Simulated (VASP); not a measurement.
A calculation with VASP 6.6.1 of SiO2 (native input, structure from a POSCAR):

Contents of INCAR:

```
PREC = Accurate ; ENCUT = 520
EDIFF = 1E-7 ; ISMEAR = 0
SIGMA = 0.05 ; LREAL = F
LASPH = T ; NELM = 60
ALGO = Normal ; ISIF = 2
LWAVE = F ; LCHARG = F
GGA = PS
```

File KPOINTS:

```
Automatic mesh
0
Gamma
  6 6 5
```

File POSCAR:

```
SiO2
1.0
    4.9165578074      0.0000000000      0.0000000000
   -2.4582789037      4.2578639604      0.0000000000
    0.0000000000      0.0000000000      5.4316252501
Si O
3 6
Direct
    0.4687982300      0.0000000000      0.6666666667
    0.5312017700      0.5312017700      0.0000000000
    0.0000000000      0.4687982300      0.3333333333
    0.7314397900      0.1445383600      0.4521804000
    0.8554616400      0.5869014300      0.1188470667
    0.4130985700      0.2685602100      0.7855137333
    0.2685602100      0.4130985700      0.2144862667
    0.5869014300      0.8554616400      0.8811529333
    0.1445383600      0.7314397900      0.5478196000
```

Potentials or basis: VASP PAW PBE potentials, release 64 (Si, O).

Launch:

```sh
$ cat potpaw_PBE.64/Si/POTCAR potpaw_PBE.64/O/POTCAR > POTCAR
$ mpirun -np 1 vasp_std > vasp.out
```

The cell comes from a database or a generator and needn't be the stable form of this composition.

Question: Write the same calculation in another form: ASE script, structure typed inline.

Answer: As run:

File run.py:

```python
from ase import Atoms
from ase.calculators.vasp import Vasp
from ase.dft.bandgap import bandgap

atoms = Atoms(
    ['Si', 'Si', 'Si', 'O', 'O', 'O', 'O', 'O', 'O'],
    cell=[[4.9165578074, 0.0, 0.0], [-2.4582789037, 4.2578639604, 0.0], [0.0, 0.0, 5.4316252501]],
    scaled_positions=[[0.46879823, 0.0, 0.6666666667], [0.53120177, 0.53120177, 0.0], [0.0, 0.46879823, 0.3333333333], [0.73143979, 0.14453836, 0.4521804], [0.85546164, 0.58690143, 0.1188470667], [0.41309857, 0.26856021, 0.7855137333], [0.26856021, 0.41309857, 0.2144862667], [0.58690143, 0.85546164, 0.8811529333], [0.14453836, 0.73143979, 0.5478196]],
    pbc=True,
)
calc = Vasp(
    directory='calc',
    xc='pbesol',
    pp='PBE',
    setups='materialsproject',
    prec='Accurate',
    encut=520,
    ediff=1e-06,
    ismear=0,
    sigma=0.05,
    lreal=False,
    lasph=True,
    nelm=80,
    algo='Normal',
    isif=2,
    lwave=False,
    lcharg=True,
    lelf=True,
    lvhar=True,
    kpts=[6, 6, 5],
    gamma=True,
)
atoms.calc = calc

print('energy (eV):', atoms.get_potential_energy())
print('free energy (eV):', atoms.get_potential_energy(force_consistent=True))
print('forces (eV/A):')
print(atoms.get_forces())
print('stress (eV/A^3, Voigt):', atoms.get_stress())
print('Fermi level (eV):', calc.get_fermi_level())
gap, top, bottom = bandgap(calc)
print('band gap (eV):', gap, 'from (spin, k, band)', top, 'to', bottom)
```

Potentials or basis: VASP PAW PBE potentials, release 64 (Si, O).

Command:

```console
$ python run.py
```

Both were run:

|  | native input, structure from a POSCAR | ASE script, structure typed inline |
| --- | --- | --- |
| Pressure | 3.3 GPa | 3.3 GPa |
| Largest force | 0.202 eV/Å | 0.202 eV/Å |
| Band gap on the k mesh | 5.83 eV, indirect (least direct gap 6.14 eV) | 5.83 eV, indirect (least direct gap 6.14 eV) |

Keys that steer only the numerical path or the files written may differ.

Caveat: the PAW data sets were made with another functional, which shifts forces and pressure a little; an odd mesh through Γ misses points on the zone boundary, where band edges often lie.

Run times: of two timed runs behind this (PBEsol single point; inputs of 9 atoms), the shorter took 55 s of wall time and the longer 58 s, on one MPI rank of Intel Xeon Platinum 8488C (Sapphire Rapids). The hosts were shared with other jobs.
